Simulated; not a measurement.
AlAs: single point with PBE

AlAs:

```
As Al
1.0
     0.00000    2.83040    2.83040
     2.83040    0.00000    2.83040
     2.83040    2.83040    0.00000
As Al
1 1
Direct
  0.75000 0.75000 0.75000
  0.00000 0.00000 0.00000
```

```yaml
Program: an electronic-structure code
Task: single point
Functional: PBE
Potentials_or_basis: built-in PAW
Cutoff: "420 eV (not typed: the program's choice for these potentials)"
k_mesh: 8 × 8 × 8
Occupations: gaussian, width 0.023 eV
Spin: no spin polarisation
```

```json
{
 "Pressure": "2.6 GPa",
 "Band gap on the k mesh": "1.44 eV, indirect (least direct gap 2.05 eV)"
}
```

Levels at points of the mesh, in eV from the valence-band top:
```csv
k point,band 6,band 7,band 8,band 9,band 10,band 11,band 12,band 13
"(0.00, 0.00, 0.00)",-11.86,0.00,0.00,0.00,2.05,4.30,4.30,4.30
"(0.00, 0.00, -0.50)",-10.45,-5.56,-0.82,-0.82,2.15,4.69,4.69,7.76
"(0.00, -0.50, -0.50)",-9.90,-5.42,-2.17,-2.17,1.44,2.30,10.33,10.33
```

Wall time 3 s on 2 threads of Intel(R) Xeon(R) Processor @ 2.50GHz (Skylake/Cascade Lake) (shared host), peak memory 0.34 GiB.

A k mesh can miss the band edges.
